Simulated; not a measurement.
# Relaxing In2Cu

Computed with DFT r2SCAN, scalar-relativistic, plane waves, PAW. Cutoff 500 eV, Γ-centred k mesh, Gaussian smearing, no spin polarisation in the final step.

The start is a database structure of In2Cu, space group I4/mcm (No. 140).

```
In Cu
1.0
    -3.59327    3.59327    2.55047
     3.59327   -3.59327    2.55047
     3.59327    3.59327   -2.55047
In Cu
4 2
Cartesian
  1.0986 4.6919 0.0000
  2.4947 -1.0986 2.5505
  1.0986 2.4947 2.5505
  2.4947 1.0986 0.0000
  0.0000 0.0000 2.5505
  0.0000 0.0000 0.0000
```

Steps on the 10×10×10 mesh (6 atoms). 4 of 6 steps are shown, and the free energy counts from the last. Trial steps that were taken back and renewals of the plane-wave basis can be among the rows.

| step | ΔF (meV/atom) | V (Å³/atom) | P (GPa) | largest force component (eV/Å) |
| --- | --- | --- | --- | --- |
| 1 | 9.0 | 21.95 | -2.38 | 0.107 |
| 2 | 0.4 | 20.91 | 0.40 | 0.026 |
| 3 | 0.1 | 21.02 | 0.04 | 0.016 |
| 6 | 0.0 | 21.05 | 0.00 | 0.001 |

A final relaxation ran on a 10×10×10 mesh. The relaxed crystal, I4/mcm (No. 140):

Space group I4/mcm (No. 140). a = 7.045 Å, b = 7.045 Å, c = 5.089 Å, α = 90.00°, β = 90.00°, γ = 90.00°
| atom | site | symmetry | x | y | z |
| --- | --- | --- | --- | --- | --- |
| In | 8h | m.2m | 0.1549 | 0.6549 | 0.0000 |
| Cu | 4c | 4/m.. | 0.0000 | 0.0000 | 0.5000 |

```json
{
 "Volume per atom": "21.05 Å³",
 "Density": "7.71 g/cm³",
 "Energy over the elements": "0.13 eV/atom",
 "Gap on the 10×10×10 mesh": "0 eV (a metal)"
}
```

Energies over the elements count from the elements' standard structures at the same level, with no empirical corrections.

The final run used a 10×10×10 mesh on its 6-atom cell and 0.10 eV smearing. The k mesh leaves about 4 meV/atom of noise in metals.

Symmetry constrained the relaxation, so the result can be a saddle point.

Cost: 2 runs of about 8 core-minutes in all, on Arm Neoverse V2 (shared hosts).